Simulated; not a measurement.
# ZnSe: moving Se off its site

ZnSe, F-43m, a = 5.668 Å (as given, not relaxed at this level: 2.1 GPa). The program: PBE, PAW, 420 eV, Γ-centred 8×8×8 mesh on 2 atoms, Gaussian smearing 0.05 eV; no spin polarisation.

```yaml
crystal:
  lattice:
    - [0.00000, 2.83380, 2.83380]
    - [2.83380, 0.00000, 2.83380]
    - [2.83380, 2.83380, 0.00000]
  atoms:
    - { symbol: Zn, position: [0.00000, 0.00000, 0.00000] }
    - { symbol: Se, position: [0.75000, 0.75000, 0.75000] }
```

Atom 2 (Se) moves by x along the unit vector (0.000, -0.707, -0.707), with its periodic images; all else is held. y is the free energy of the cell over the start, F the force along the path summed over the moved atoms. Symmetry makes y even in x.

| x (Å) | y (meV) | F (eV/Å) |
| --- | --- | --- |
| -0.3000 | ? | ? |
| -0.1500 | 64.1 | 0.87 |
| 0.0000 | 0.0 | 0.00 |
| 0.0375 | 3.9 | -0.21 |
| 0.0750 | 15.8 | -0.42 |
| 0.1125 | 35.8 | -0.64 |
| 0.1875 | 101.0 | -1.10 |
| 0.2250 | 147.0 | -1.35 |
| 0.2625 | 202.6 | -1.61 |

Fit y = c2 x² + c4 x⁴ to the energies of the other rows, give the force constant, and predict energy and force of the missing row.

Least squares on the rows shown. y = 2803.1 x² + 1989.5 x⁴. The force constant is 2 c2 = 5.61 eV/Å², for the cell as given, at 2.1 GPa (for all images moving together, not for a lone atom). With two atoms in a cubic cell this is the optical mode at Γ without the LO field: ω = 521.5 √(2 c2/μ) = 206 cm⁻¹ for μ = 35.77 u. The force −dy/dx at the missing row is 1.90 eV/Å (computed 1.89). At x = -0.3000 the fit asked for gives 268.4 meV. The run gave 268.3 meV, so the fit is 0.1 meV too high, a small miss on the scale of the series.

Timing: 9 of the runs behind this (PBE single point; inputs of 2 atoms) took 4.2 to 5 s of wall time each (median 4.9 s), on one thread of Intel Xeon 6975P-C (Granite Rapids) or Intel Xeon Platinum 8259CL (Skylake/Cascade Lake). Launch command: `dft run input.yaml --threads 1 --pin off --max-ram 2560MiB --backend cpu --events-out ev --progress --plain --runs-dir out`. The hosts were shared with other jobs. The program was a development build.
